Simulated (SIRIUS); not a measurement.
LiO:

```
O Li
1.0
     2.53812    0.00000    0.00000
     0.00000    2.53812    0.00000
     0.00000    0.00000    2.53812
O Li
1 1
Direct
  0.00000 0.00000 0.00000
  0.50000 0.50000 0.50000
```

The cell comes from a database or a generator and needn't be the stable form of this composition.

| Property | Result |
| --- | --- |
| Program | SIRIUS 7.10.0 |
| Task | single point |
| Functional | PBEsol |
| Potentials or basis | PseudoDojo 0.4.1 PBEsol standard (scalar relativistic) |
| Cutoff | 1152 eV |
| Density cutoff | 4606 eV |
| k mesh | 10 × 10 × 10 |
| Occupations | fermi-dirac, width 0.05 eV |
| Spin | no spin polarisation |

On this cell: pressure -8.1 GPa; largest force zero by symmetry; band gap on the k mesh none (metal or under the smearing width).

The same run follows on a disturbed copy (atoms moved at random, drawn with an rms of 0.05 Å):

```
CELL_PARAMETERS angstrom
2.53812 0.00000 0.00000
0.00000 2.53812 0.00000
0.00000 0.00000 2.53812
ATOMIC_POSITIONS crystal
O 0.99452 0.00908 0.99971
Li 0.48069 0.49336 0.50231
```

Question: What changes?

Answer: The energy (extrapolated to zero smearing) moves by +0.8 meV/atom; pressure -8.0 GPa; largest force 0.062 eV/Å; band gap on the k mesh none (metal or under the smearing width).

Forces on the atoms (eV/Å):
```
O   -0.040 -0.046  0.008
Li   0.040  0.046 -0.008
```

Stress tensor (GPa, compression positive):
```
-8.04  0.09 -0.02
 0.09 -8.06 -0.02
-0.02 -0.02 -7.99
```

Caveats: an odd number of electrons without spin polarisation forces a metal; a magnetic or distorted state may lie lower.

Cost: of two timed runs behind this (PBEsol single point; inputs of 2 atoms), the shorter needed 11 s of wall time and the longer 71 s, on one thread of Arm Neoverse V2. The hosts were shared with other jobs.
